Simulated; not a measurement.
# Si2Mo: a trial structure relaxed

The task: take a trial cell of Si2Mo to zero force and stress.

Computed with an electronic-structure code (DFT PBE, scalar-relativistic, plane waves, PAW, unless a step's input says otherwise).

### Step 1. The system as given

The structure is tetragonal, space group I4/mmm (No. 139). Conventional cell: a = 3.200 Å, b = 3.200 Å, c = 7.861 Å, α = 90.00°, β = 90.00°, γ = 90.00°. Si (site symmetry 4mm) is surrounded by 5 Si at 2.61 to 2.63 Å and 5 Mo at 2.62 Å. Mo (site symmetry 4/mmm) is surrounded by 10 Si at 2.62 Å.

Structure file:

```xyz
3
Lattice="-1.6000 1.6000 3.9305 1.6000 -1.6000 3.9305 1.6000 1.6000 -3.9305" Properties=species:S:1:pos:R:3 pbc="T T T"
Si    0.0000    0.0000    2.6177
Si    0.0000    0.0000    5.2433
Mo    0.0000    0.0000    0.0000
```

The start is a polymorph listed in a database, not an invented cell.

### Step 2. The guess as it stands, on a coarse mesh

The input, input.yaml:

```yaml
crystal:
  lattice:
    - [-1.60000002, 1.60000002, 3.93050003]
    - [1.60000002, -1.60000002, 3.93050003]
    - [1.60000002, 1.60000002, -3.93050003]
  atoms:
    - { symbol: Si, position: [0.333, 0.333, 0.0] }
    - { symbol: Si, position: [0.667, 0.667, 0.0] }
    - { symbol: Mo, position: [0.0, 0.0, 0.0] }
basis:
  ecutwfc: 420
kpoints:
  mp_grid: { grid: [8, 8, 8] }
hamiltonian:
  xc: pbe
scf:
  occupations: { method: gaussian, width: 0.1 }
  lower_state_search: "off"
output:
  forces: true
  stress: true
  eigenvalues: true
```

The run is started by

```console
$ dft run input.yaml --threads 1 --pin off --max-ram 2560MiB --backend cpu --events-out ev --progress --plain --runs-dir out
```

Further runs follow: spin check on a coarse mesh; full relaxation.

What does the calculation give? Wanted: conventional cell; volume; energy over the elements; gap on the mesh.

As calculated:

```
                              quantity                                                                      value
symmetry at the end (tolerance 0.05 Å)                                               space group I4/mmm (No. 139)
                     conventional cell  a = 3.217 Å, b = 3.217 Å, c = 7.873 Å, α = 90.00°, β = 90.00°, γ = 90.00°
                                volume                                                              13.58 Å³/atom
              energy over the elements                                                              -0.49 eV/atom
                       gap on the mesh                                                               none (metal)
```

What this shows: The space group I4/mmm (No. 139) is kept, and the volume per atom grows by 1.2 % from the first guess. It lies below the elements, which doesn't yet make it stable: competing phases were not computed in this session. No finished test with a distortion of lower symmetry is shown, so the end may be a saddle point. Other magnetic orders were not searched. A measured lattice constant a of Si2Mo is 3.20519 Å (powder; “Giant magnetoresistance, Fermi surface topology, Shoenberg effect and vanishing quantum oscillations in type-II Dirac semimetal candidates MoSi2 and WSi2”, 2022, arxiv:2202.05362); the calculated 3.217 Å misses it by +0.4 %. That is the cell relaxed with PBE. A measured lattice constant c of Si2Mo is 7.84461 Å (powder; “Giant magnetoresistance, Fermi surface topology, Shoenberg effect and vanishing quantum oscillations in type-II Dirac semimetal candidates MoSi2 and WSi2”, 2022, arxiv:2202.05362); the calculated 7.873 Å misses it by +0.4 %. The calculation is for a static lattice.

**Sources of the measured values.**

From “Giant magnetoresistance, Fermi surface topology, Shoenberg effect and vanishing quantum oscillations in type-II Dirac semimetal candidates MoSi2 and WSi2”, 2022, arxiv:2202.05362, for a powder of Si2Mo: lattice constant a 3.20519 Å; lattice constant c 7.84461 Å.

Wall times with 3 atoms in the input, where recorded: PBE single point (2 runs), 2 to 7.9 s each; PBE cell relaxation, 2.1 min. They ran on one thread of Arm Neoverse V2. The times give a sense of scale, and aren't a controlled comparison. The hosts were shared, so the times are rough. The program was a development build.
